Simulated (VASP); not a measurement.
# GeSe (Fm-3m) in VASP: a series of runs

One crystal, GeSe, is run at these levels: PBE; tasks: single point.

Everything below comes from runs of VASP 6.6.1. Logs are shortened: lines on timing, memory, paths and dates and some standing lists are left out, and cuts for length are marked.

## 1. The structure

It takes space group Fm-3m (No. 225, cubic). The conventional cell has a = 5.617 Å, b = 5.617 Å, c = 5.617 Å, α = 90.00°, β = 90.00°, γ = 90.00°. Se (site symmetry m-3m) is surrounded by 6 Ge at 2.81 Å. Ge (site symmetry m-3m) is surrounded by 6 Se at 2.81 Å.

Measurements of this composition are mostly on another form, of space group No. 62.

## 2. Single point, PBE, spin-orbit coupling, no magnetisation

Contents of INCAR:

```
SYSTEM = GeSe
PREC = Accurate ; ENCUT = 250
EDIFF = 1E-7 ; ISMEAR = 0
SIGMA = 0.02 ; LREAL = .FALSE.
LASPH = .TRUE. ; NELM = 100
ALGO = Normal ; ISIF = 2
LWAVE = .FALSE. ; LCHARG = .FALSE.
MAGMOM = 0 0 0 0 0 0 ; LORBIT = 11
LSORBIT = .TRUE. ; GGA_COMPAT = .FALSE.
GGA = PE ; NBANDS = 36
```

Contents of KPOINTS:

```
Automatic mesh
0
G
  5 5 5
  0 0 0
```

Contents of POSCAR:

```
GeSe
1.0
    0.0000000000      2.8084536552      2.8084536552
    2.8084536552      0.0000000000      2.8084536552
    2.8084536552      2.8084536552      0.0000000000
Se Ge
1 1
Direct
    0.5000000000      0.5000000000      0.5000000000
    0.0000000000      0.0000000000      0.0000000000
```

Potentials or basis: VASP PAW PBE potentials, release 64 (Se, Ge_d).

The run is started by

```sh
$ cat potpaw_PBE.64/Se/POTCAR potpaw_PBE.64/Ge_d/POTCAR > POTCAR
$ mpirun -np 1 vasp_ncl > vasp.out
```

OUTCAR:

```text
SYSTEM = GeSe
   PREC = Accurate
   ENCUT = 250
   EDIFF = 1E-7
   ISMEAR = 0
   LREAL = .FALSE.
   LASPH = .TRUE.
   NELM = 100
   ISIF = 2
   LORBIT = 11
   LSORBIT = .TRUE.
   GGA = PE

 Found     10 irreducible k-points:

 Following reciprocal coordinates:
            Coordinates               Weight
  0.000000  0.000000  0.000000      1.000000
  0.200000  0.000000  0.000000      8.000000
  0.400000  0.000000  0.000000      8.000000
  0.200000  0.200000  0.000000      6.000000
  0.400000  0.200000  0.000000     24.000000
 -0.400000  0.200000  0.000000     24.000000
   k-points           NKPTS =     10   k-points in BZ     NKDIM =     10   number of bands    NBANDS=     36
   number of dos      NEDOS =    301   number of ions     NIONS =      2
   total plane-waves  NPLWV =   8000
   dimension x,y,z NGX =    20 NGY =   20 NGZ =   20
   dimension x,y,z NGXF=    40 NGYF=   40 NGZF=   40
   ions per type =               1   1
   NGX,Y,Z   is equivalent  to a cutoff of   8.37,  8.37,  8.37 a.u.
   NGXF,Y,Z  is equivalent  to a cutoff of  16.74, 16.74, 16.74 a.u.
 SYSTEM =  GeSe
   PREC   = accura    normal or accurate (medium, high low for compatibility)
   ISTART =      0    job   : 0-new  1-cont  2-samecut
   ICHARG =      2    charge: 1-file 2-atom 10-const
   ISPIN  =      1    spin polarized calculation?
   LNONCOLLINEAR =      T non collinear calculations
   LSORBIT =      T    spin-orbit coupling
   LASPH  =      T    aspherical Exc in radial PAW
   ENCUT  =  250.0 eV  18.37 Ry    4.29 a.u.   5.12  5.12  5.12*2*pi/ulx,y,z
   NELM   =    100;   NELMIN=  2; NELMDL= -5     # of ELM steps
   EDIFF  = 0.1E-06   stopping-criterion for ELM
   LREAL  =      F    real-space projection
   EDIFFG = 0.1E-05   stopping-criterion for IOM
   NSW    =      0    number of steps for IOM
   IBRION =     -1    ionic relax: 0-MD 1-quasi-New 2-CG
   NFREE  =      0    steps in history (QN), initial steepest desc. (CG)
   ISIF   =      2    stress and relaxation
   ISYM   =      2    0-nonsym 1-usesym 2-fastsym
   POTIM  = 0.5000    time-step for ionic-motion
   TEBEG  =    0.0;   TEEND  =   0.0 temperature during run
   PSTRESS=    0.0 pullay stress
   NELECT =      20.0000    total number of electrons
   NUPDOWN=      -1.0000    fix difference up-down
   EMIN   =  10.00;   EMAX   =-10.00  energy-range for DOS
   EFERMI =   0.00;   METHOD = LEGACY
   ISMEAR =     0;   SIGMA  =   0.02  broadening in eV -4-tet -1-fermi 0-gaus
   EFERMI_NEDOS =   21; number of points for ismear=-14 and -15
   IALGO  =     38    algorithm
   IMIX   =      4    mixing-type and parameters
     AMIX     =   0.40;   BMIX     =  1.00
[... 260 lines left out ...]
  in kB      -83.0078627    -83.0078627    -83.0078627     -0.0000000      0.0000000      0.0000000
  external PRESSURE =     -83.0078627 kB  Pullay stress =       0.0000000 kB

 VOLUME and BASIS-vectors are now :
 -----------------------------------------------------------------------------
  energy-cutoff  :      250.00
  volume of cell :       44.30
      direct lattice vectors                 reciprocal lattice vectors
     0.000000000  2.808453655  2.808453655    -0.178033915  0.178033915  0.178033915
     2.808453655  0.000000000  2.808453655     0.178033915 -0.178033915  0.178033915
     2.808453655  2.808453655  0.000000000     0.178033915  0.178033915 -0.178033915

 POSITION                                       TOTAL-FORCE (eV/Angst)
 -----------------------------------------------------------------------------------
      2.80845      2.80845      2.80845         0.000000      0.000000     -0.000000
      0.00000      0.00000      0.00000         0.000000      0.000000      0.000000
 -----------------------------------------------------------------------------------
    total drift:                                0.000000     -0.000000     -0.000000

  FREE ENERGIE OF THE ION-ELECTRON SYSTEM (eV)
  ---------------------------------------------------
  free  energy   TOTEN  =        -8.3973323849 eV

  energy  without entropy=       -8.3973323849  energy(sigma->0) =       -8.39733238

 Spin-Orbit-Coupling matrix elements

 Ion:    1  E_soc:     -0.0388535
 l=   1
     0.0000000    -0.0064776    -0.0064776
    -0.0064776     0.0000000    -0.0064776
    -0.0064776    -0.0064776     0.0000000
 l=   2
     0.0000000    -0.0000010     0.0000000    -0.0000010     0.0000030
    -0.0000010     0.0000000     0.0000022    -0.0000010     0.0000007
     0.0000000     0.0000022     0.0000000     0.0000022     0.0000000
    -0.0000010    -0.0000010     0.0000022     0.0000000     0.0000007
     0.0000030     0.0000007     0.0000000     0.0000007     0.0000000
 l=   3
     0.0000000     0.0000000     0.0000000     0.0000000     0.0000000     0.0000000     0.0000000
     0.0000000     0.0000000     0.0000000     0.0000000     0.0000000     0.0000000     0.0000000
     0.0000000     0.0000000     0.0000000     0.0000000     0.0000000     0.0000000     0.0000000
     0.0000000     0.0000000     0.0000000     0.0000000     0.0000000     0.0000000     0.0000000
     0.0000000     0.0000000     0.0000000     0.0000000     0.0000000     0.0000000     0.0000000
     0.0000000     0.0000000     0.0000000     0.0000000     0.0000000     0.0000000     0.0000000
     0.0000000     0.0000000     0.0000000     0.0000000     0.0000000     0.0000000     0.0000000

 Ion:    2  E_soc:     -0.0141781
 l=   1
     0.0000000    -0.0014953    -0.0014953
    -0.0014953     0.0000000    -0.0014953
    -0.0014953    -0.0014953     0.0000000
 l=   2
     0.0000000    -0.0001720     0.0000000    -0.0001720    -0.0006958
    -0.0001720     0.0000000    -0.0005218    -0.0001720    -0.0001739
     0.0000000    -0.0005218     0.0000000    -0.0005218     0.0000000
    -0.0001720    -0.0001720    -0.0005218     0.0000000    -0.0001739
    -0.0006958    -0.0001739     0.0000000    -0.0001739     0.0000000
 l=   3
     0.0000000     0.0000000     0.0000000     0.0000000     0.0000000     0.0000000     0.0000000
     0.0000000     0.0000000     0.0000000     0.0000000     0.0000000     0.0000000     0.0000000
     0.0000000     0.0000000     0.0000000     0.0000000     0.0000000     0.0000000     0.0000000
     0.0000000     0.0000000     0.0000000     0.0000000     0.0000000     0.0000000     0.0000000
     0.0000000     0.0000000     0.0000000     0.0000000     0.0000000     0.0000000     0.0000000
     0.0000000     0.0000000     0.0000000     0.0000000     0.0000000     0.0000000     0.0000000
     0.0000000     0.0000000     0.0000000     0.0000000     0.0000000     0.0000000     0.0000000

 total charge

# of ion       s       p       d       tot
------------------------------------------
    1        1.482   2.286   0.035   3.803
    2        1.348   0.711  10.043  12.102
--------------------------------------------------
tot          2.830   2.997  10.078  15.906

 magnetization (x)

# of ion       s       p       d       tot
------------------------------------------
    1        0.000   0.000   0.000   0.000
    2       -0.000   0.000   0.000  -0.000
--------------------------------------------------
tot         -0.000   0.000   0.000  -0.000

 magnetization (y)

# of ion       s       p       d       tot
------------------------------------------
    1        0.000  -0.000  -0.000  -0.000
    2        0.000   0.000  -0.000   0.000
--------------------------------------------------
tot          0.000   0.000  -0.000   0.000

 magnetization (z)

# of ion       s       p       d       tot
------------------------------------------
    1        0.000  -0.000  -0.000  -0.000
    2       -0.000   0.000  -0.000  -0.000
--------------------------------------------------
tot         -0.000  -0.000  -0.000  -0.000
```

OSZICAR:

```text
N       E                     dE             d eps       ncg     rms          rms(c)
DAV:   1     0.132394995613E+03    0.13239E+03   -0.61168E+03   864   0.138E+03
DAV:   2     0.100598163093E+02   -0.12234E+03   -0.11638E+03   736   0.403E+02
DAV:   3    -0.795470120859E+01   -0.18015E+02   -0.17806E+02   820   0.970E+01
DAV:   4    -0.848481716504E+01   -0.53012E+00   -0.52951E+00   872   0.190E+01
DAV:   5    -0.848950527639E+01   -0.46881E-02   -0.46877E-02   808   0.185E+00    0.328E+00
DAV:   6    -0.839162111613E+01    0.97884E-01   -0.18966E-01   960   0.373E+00    0.197E+00
DAV:   7    -0.839536319813E+01   -0.37421E-02   -0.50256E-02   856   0.120E+00    0.955E-01
DAV:   8    -0.839710872742E+01   -0.17455E-02   -0.39910E-03   864   0.608E-01    0.409E-01
DAV:   9    -0.839732824451E+01   -0.21952E-03   -0.28253E-04   800   0.110E-01    0.797E-02
DAV:  10    -0.839731243524E+01    0.15809E-04   -0.25197E-04   968   0.139E-01    0.264E-02
DAV:  11    -0.839733180316E+01   -0.19368E-04   -0.71052E-05   796   0.641E-02    0.518E-03
DAV:  12    -0.839733236527E+01   -0.56211E-06   -0.25346E-06   804   0.997E-03    0.151E-03
DAV:  13    -0.839733238489E+01   -0.19616E-07   -0.20252E-07   732   0.450E-03
   1 F= -.83973324E+01 E0= -.83973324E+01  d E =-.244827E-13  mag=     0.0000     0.0000     0.0000
```

It took 15 s on 1 thread of AMD EPYC 7R13 (Zen 3), shared host; peak memory 0.13 GiB.

The run converged, but a check on its numbers failed (symmetry, net force, bounds or a known fault of this set-up), so they aren't taken as properties of the crystal.

Caveat: the k mesh is coarse (spacing up to 0.39 Å⁻¹), so the values aren't converged; the cutoff lies under the usual one of these potentials, so the numbers hold a large basis-set error; this odd mesh misses L, where the gap lies, so gap, dielectric constants and Born charges aren't listed.

## 3. Single point, PBE, spin-orbit coupling, no magnetisation

INCAR, as its differences from that of step 2:

```diff
@@ -1,3 +1,3 @@
 SYSTEM = GeSe
-PREC = Accurate ; ENCUT = 250
+PREC = Accurate ; ENCUT = 350
 EDIFF = 1E-7 ; ISMEAR = 0
```

Contents of KPOINTS:

```
Automatic mesh
0
G
  4 4 4
  0 0 0
```

POSCAR is that of step 2.

Potentials or basis: VASP PAW PBE potentials, release 64 (Se, Ge_d).

The run is started by

```sh
$ cat potpaw_PBE.64/Se/POTCAR potpaw_PBE.64/Ge_d/POTCAR > POTCAR
$ mpirun -np 1 vasp_ncl > vasp.out
```

It took 21 s on 1 thread of AMD EPYC 7R13 (Zen 3), shared host; peak memory 0.16 GiB.

The run converged, but some of its settings lie outside the range that counts as converged, so its numbers aren't taken as properties of the crystal.

Results:

```
Free energy                                           : -8.4776 eV
Valence electrons inside the program's atomic spheres : Se 3.79; Ge 12.08
```

Caveat: the k mesh is coarse (spacing up to 0.48 Å⁻¹), so the values aren't converged; the cutoff is under 1.25 times the usual one of these potentials, so pressure, stress and relaxed cells hold a basis-set (Pulay) error.

## 4. Single point, PBE, spin-orbit coupling, no magnetisation

INCAR, as its differences from that of step 3:

```diff
@@ -1,3 +1,3 @@
 SYSTEM = GeSe
-PREC = Accurate ; ENCUT = 350
+PREC = Accurate ; ENCUT = 300
 EDIFF = 1E-7 ; ISMEAR = 0
```

Contents of KPOINTS:

```
Automatic mesh
0
G
  5 5 5
  0 0 0
```

POSCAR is that of step 3.

The run is started by

```sh
$ cat potpaw_PBE.64/Se/POTCAR potpaw_PBE.64/Ge_d/POTCAR > POTCAR
$ mpirun -np 1 vasp_ncl > vasp.out
```

Wall time 20 s (1 thread of AMD EPYC 7R13 (Zen 3), shared host); peak memory 0.15 GiB.

The run converged, but a check on its numbers failed (symmetry, net force, bounds or a known fault of this set-up), so they aren't taken as properties of the crystal.

Caveat: the k mesh is coarse (spacing up to 0.39 Å⁻¹), so the values aren't converged; the cutoff lies under the usual one of these potentials, so the numbers hold a large basis-set error; this odd mesh misses L, where the gap lies, so gap, dielectric constants and Born charges aren't listed.

## 5. Single point, PBE, spin-orbit coupling, no magnetisation

INCAR, as its differences from that of step 4:

```diff
@@ -1,3 +1,3 @@
 SYSTEM = GeSe
-PREC = Accurate ; ENCUT = 300
+PREC = Accurate ; ENCUT = 350
 EDIFF = 1E-7 ; ISMEAR = 0
```

KPOINTS is that of step 4.

POSCAR is that of step 4.

Potentials or basis: VASP PAW PBE potentials, release 64 (Se, Ge_d).

The run is started by

```sh
$ cat potpaw_PBE.64/Se/POTCAR potpaw_PBE.64/Ge_d/POTCAR > POTCAR
$ mpirun -np 1 vasp_ncl > vasp.out
```

OUTCAR:

```text
SYSTEM = GeSe
   PREC = Accurate
   ENCUT = 350
   EDIFF = 1E-7
   ISMEAR = 0
   LREAL = .FALSE.
   LASPH = .TRUE.
   NELM = 100
   ISIF = 2
   LORBIT = 11
   LSORBIT = .TRUE.
   GGA = PE

 Found     10 irreducible k-points:

 Following reciprocal coordinates:
            Coordinates               Weight
  0.000000  0.000000  0.000000      1.000000
  0.200000  0.000000  0.000000      8.000000
  0.400000  0.000000  0.000000      8.000000
  0.200000  0.200000  0.000000      6.000000
  0.400000  0.200000  0.000000     24.000000
[... 355 lines left out ...]
    -0.0001840    -0.0001840    -0.0005581     0.0000000    -0.0001860
    -0.0007441    -0.0001860     0.0000000    -0.0001860     0.0000000
 l=   3
     0.0000000     0.0000000     0.0000000     0.0000000     0.0000000     0.0000000     0.0000000
     0.0000000     0.0000000     0.0000000     0.0000000     0.0000000     0.0000000     0.0000000
     0.0000000     0.0000000     0.0000000     0.0000000     0.0000000     0.0000000     0.0000000
     0.0000000     0.0000000     0.0000000     0.0000000     0.0000000     0.0000000     0.0000000
     0.0000000     0.0000000     0.0000000     0.0000000     0.0000000     0.0000000     0.0000000
     0.0000000     0.0000000     0.0000000     0.0000000     0.0000000     0.0000000     0.0000000
     0.0000000     0.0000000     0.0000000     0.0000000     0.0000000     0.0000000     0.0000000

 total charge

# of ion       s       p       d       tot
------------------------------------------
    1        1.482   2.281   0.036   3.799
    2        1.349   0.712  10.022  12.083
--------------------------------------------------
tot          2.831   2.993  10.058  15.881

 magnetization (x)

# of ion       s       p       d       tot
------------------------------------------
    1        0.000   0.000   0.000   0.000
    2        0.000   0.000  -0.000   0.000
--------------------------------------------------
tot          0.000   0.000  -0.000   0.000

 magnetization (y)

# of ion       s       p       d       tot
------------------------------------------
    1        0.000   0.000   0.000   0.000
    2        0.000   0.000   0.000   0.000
--------------------------------------------------
tot          0.000   0.000   0.000   0.000

 magnetization (z)

# of ion       s       p       d       tot
------------------------------------------
    1        0.000   0.000   0.000   0.000
    2       -0.000   0.000   0.000  -0.000
--------------------------------------------------
tot         -0.000   0.000   0.000  -0.000
```

OSZICAR:

```text
N       E                     dE             d eps       ncg     rms          rms(c)
DAV:   1     0.156551438649E+03    0.15655E+03   -0.70855E+03   948   0.193E+03
DAV:   2     0.181335454522E+02   -0.13842E+03   -0.12954E+03   728   0.567E+02
DAV:   3    -0.743659385700E+01   -0.25570E+02   -0.25203E+02   832   0.123E+02
DAV:   4    -0.854992496756E+01   -0.11133E+01   -0.11115E+01   848   0.297E+01
DAV:   5    -0.856768204949E+01   -0.17757E-01   -0.17754E-01   852   0.428E+00    0.327E+00
DAV:   6    -0.847519652510E+01    0.92486E-01   -0.16575E-01   952   0.285E+00    0.196E+00
DAV:   7    -0.847697790203E+01   -0.17814E-02   -0.47171E-02   840   0.103E+00    0.941E-01
DAV:   8    -0.847833652304E+01   -0.13586E-02   -0.40142E-03   888   0.699E-01    0.408E-01
DAV:   9    -0.847854068752E+01   -0.20416E-03   -0.29500E-04   804   0.119E-01    0.827E-02
DAV:  10    -0.847851781589E+01    0.22872E-04   -0.27655E-04   992   0.189E-01    0.264E-02
DAV:  11    -0.847853616376E+01   -0.18348E-04   -0.65047E-05   804   0.501E-02    0.647E-03
DAV:  12    -0.847853730627E+01   -0.11425E-05   -0.41987E-06   880   0.227E-02    0.153E-03
DAV:  13    -0.847853727000E+01    0.36267E-07   -0.28866E-07   908   0.638E-03
   1 F= -.84785373E+01 E0= -.84785373E+01  d E =-.306630E-35  mag=    -0.0000    -0.0000     0.0000
```

Wall time 21 s (1 thread of AMD EPYC 7R13 (Zen 3), shared host); peak memory 0.16 GiB.

These settings aren't checked as converged: the numbers below hold their error.

What came out:

* Free energy: -8.4785 eV
* Valence electrons inside the program's atomic spheres: Se 3.80; Ge 12.08

Caveat: the k mesh is coarse (spacing up to 0.39 Å⁻¹), so the values aren't converged; the cutoff is under 1.25 times the usual one of these potentials, so pressure, stress and relaxed cells hold a basis-set (Pulay) error; this odd mesh misses L, where the gap lies, so gap, dielectric constants and Born charges aren't listed.

## 6. Single point, PBE, spin-orbit coupling, no magnetisation

INCAR, as its differences from that of step 5:

```diff
@@ -1,3 +1,3 @@
 SYSTEM = GeSe
-PREC = Accurate ; ENCUT = 350
+PREC = Accurate ; ENCUT = 600
 EDIFF = 1E-7 ; ISMEAR = 0
```

Contents of KPOINTS:

```
Automatic mesh
0
G
  4 4 4
  0 0 0
```

POSCAR is that of step 5.

Potentials or basis: VASP PAW PBE potentials, release 64 (Se, Ge_d).

The run is started by

```sh
$ cat potpaw_PBE.64/Se/POTCAR potpaw_PBE.64/Ge_d/POTCAR > POTCAR
$ mpirun -np 1 vasp_ncl > vasp.out
```

It took 42 s on 1 thread of AMD EPYC 7R13 (Zen 3), shared host; peak memory 0.27 GiB.

The run converged, but some of its settings lie outside the range that counts as converged, so its numbers aren't taken as properties of the crystal.

Results:

| Item | Value |
| --- | --- |
| Free energy | -8.4778 eV |
| Pressure | 0.3 GPa |
| Valence electrons inside the program's atomic spheres | Se 3.79; Ge 12.08 |

Caveat: the k mesh is coarse (spacing up to 0.48 Å⁻¹), so the values aren't converged.
